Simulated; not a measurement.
# CsICl2: the cell at several levels of theory

One table from this session's results is given with a row withheld; the runs are named, their logs left out.

Program: an electronic-structure code. PAW datasets, plane waves, zero pressure. No spin polarisation and no zero-point or thermal motion.

**The system as given**

Space group R-3m (No. 166), trigonal; a = 6.367 Å, c = 12.438 Å in the conventional setting, 36.39 Å³ an atom. Cs has 8 Cl at 3.66–3.71 Å; I has 2 Cl at 2.56 Å; Cl has 1 I at 2.56 Å and 4 Cs at 3.66–3.71 Å.

Structure file:

Space group R-3m:H (No. 166). a = 6.367 Å, b = 6.367 Å, c = 12.438 Å, α = 90.00°, β = 90.00°, γ = 120.00°
```csv
atom,site,symmetry,x,y,z
Cs,3a,-3m,0.0000,0.0000,0.0000
I,3b,-3m,0.3333,0.6667,0.1667
Cl,6c,3m,0.3333,0.6667,0.3722
```

Set-up of the first run:

Input file input.yaml:

```yaml
crystal:
  lattice:
    - [3.1837246441, 1.8381242803, 4.145862966]
    - [-3.1837246441, 1.8381242803, 4.145862966]
    - [0.0, -3.6762485606, 4.145862966]
  atoms:
    - { symbol: Cs, position: [0.0, 0.0, 0.0] }
    - { symbol: I, position: [0.5, 0.5, 0.5] }
    - { symbol: Cl, position: [0.70555472, 0.70555472, 0.70555472] }
    - { symbol: Cl, position: [0.29444528, 0.29444528, 0.29444528] }
kpoints:
  mp_grid: { grid: [6, 6, 6] }
hamiltonian:
  xc: pbe
scf:
  occupations: { method: fermi_dirac, width: 0.02 }
relax:
  f_tol: 0.005
  cell: {}
```

Run with:

```
$ dft run input.yaml --threads 2 --pin off --max-ram 2211MiB --backend cpu --events-out ev --progress --plain --runs-dir out
```

Among the steps run: Relaxing with PBE; Relaxation with r2SCAN; Relaxing with PBEsol; Relaxing with LDA.

One table of the session follows, with a row left open; its other results are not shown here.

| level | a (Å) | c (Å) | volume (Å³/atom) |
| --- | --- | --- | --- |
| PBE | 6.533 | 12.700 | 39.114 |
| r2SCAN | ? | ? | ? |
| PBEsol | 6.222 | 12.313 | 34.404 |
| LDA | 6.013 | 12.010 | 31.343 |

**Question.** Estimate the row for r2SCAN.

The run gave: a (Å): 6.352; c (Å): 12.458; volume (Å³/atom): 36.276. In the column «a (Å)» it lies between PBEsol (6.222) and PBE (6.533).

The volume runs from LDA (least) to PBE (most), a spread of 24.8 %, or 7.7 % in length if all axes shared it alike. The meshes differ: PBE 6×6×6, r2SCAN 4×4×4, PBEsol 4×4×4, LDA 4×4×4.

Wall times with 4 atoms in the input: LDA relaxation, 5.5 s; PBEsol relaxation, 5.7 s; PBE relaxation, 9.5 s; r2SCAN relaxation, 16 s. They ran on 2 threads of Intel Xeon 6975P-C (Granite Rapids). Each time covers all that its run computed. The hosts were shared, and the program was a development build.
